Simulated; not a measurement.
The system is ZrGeSe.

```xyz
6
Lattice="3.6900 0.0000 0.0000 0.0000 3.6900 0.0000 0.0000 0.0000 8.2400" Properties=species:S:1:pos:R:3 pbc="T T T"
Zr    1.8450    0.0000    6.0317
Zr    0.0000    1.8450    2.2083
Se    1.8450    0.0000    3.1477
Se    0.0000    1.8450    5.0923
Ge    1.8450    1.8450    0.0000
Ge    0.0000    0.0000    0.0000
```

```yaml
Program: an electronic-structure code
Task: relaxation of cell and atoms
Functional: r2SCAN
Potentials_or_basis: built-in PAW
Cutoff: "500 eV (not typed: the program's choice for these potentials)"
k_mesh: 7 × 7 × 4
Occupations: fermi-dirac, width 0.05 eV
Spin: no spin polarisation
Hubbard_terms: Zr d U = 4 eV
```

At the start: volume 18.70 Å³/atom.

Question: How do energy, volume and symmetry change on relaxing?

Answer: It ends after 6 steps and the volume is 19.94 Å³/atom (+6.6 %); space group P4/nmm (No. 129, to 0.05 Å).

Step by step:
| step | energy change (eV) | largest force (eV/Å) | volume (Å³) |
| --- | --- | --- | --- |
| 1 | 0.0000 | 0.7811 | 112.20 |
| 2 | -0.1987 | 0.2266 | 118.93 |
| 3 | -0.2051 | 0.0249 | 119.59 |
| 4 | -0.2052 | 0.0366 | 119.65 |
| 5 | -0.2054 | 0.0044 | 119.65 |
| 6 | -0.2081 | 0.0046 | 119.65 |

Final structure:
```yaml
crystal:
  lattice:
    - [3.77013, 0.00000, 0.00000]
    - [0.00000, 3.77013, 0.00000]
    - [0.00000, 0.00000, 8.41765]
  atoms:
    - { symbol: Zr, position: [0.50000, 0.00000, 0.74068] }
    - { symbol: Zr, position: [0.00000, 0.50000, 0.25932] }
    - { symbol: Se, position: [0.50000, 0.00000, 0.37746] }
    - { symbol: Se, position: [0.00000, 0.50000, 0.62254] }
    - { symbol: Ge, position: [0.50000, 0.50000, 0.00000] }
    - { symbol: Ge, position: [0.00000, 0.00000, 0.00000] }
```

Caveat: the plane-wave basis is chosen anew once the cell has moved, so the energies of steps on either side of that aren't comparable; the PAW data sets come from PBE, with cores solved anew for the run's functional, which leaves a small shift of forces and pressure.

Time and hardware: the r2SCAN+U cell relaxation behind this (6 atoms in its input) took 2.3 min of wall time on 2 threads of Arm Neoverse V1, with a peak memory of 0.94 GiB. Launch command: `dft run input.yaml --threads 2 --pin off --max-ram 5632MiB --backend cpu --events-out ev --progress --plain --runs-dir out`. The host was shared, so the time is rough. The program was a development build.
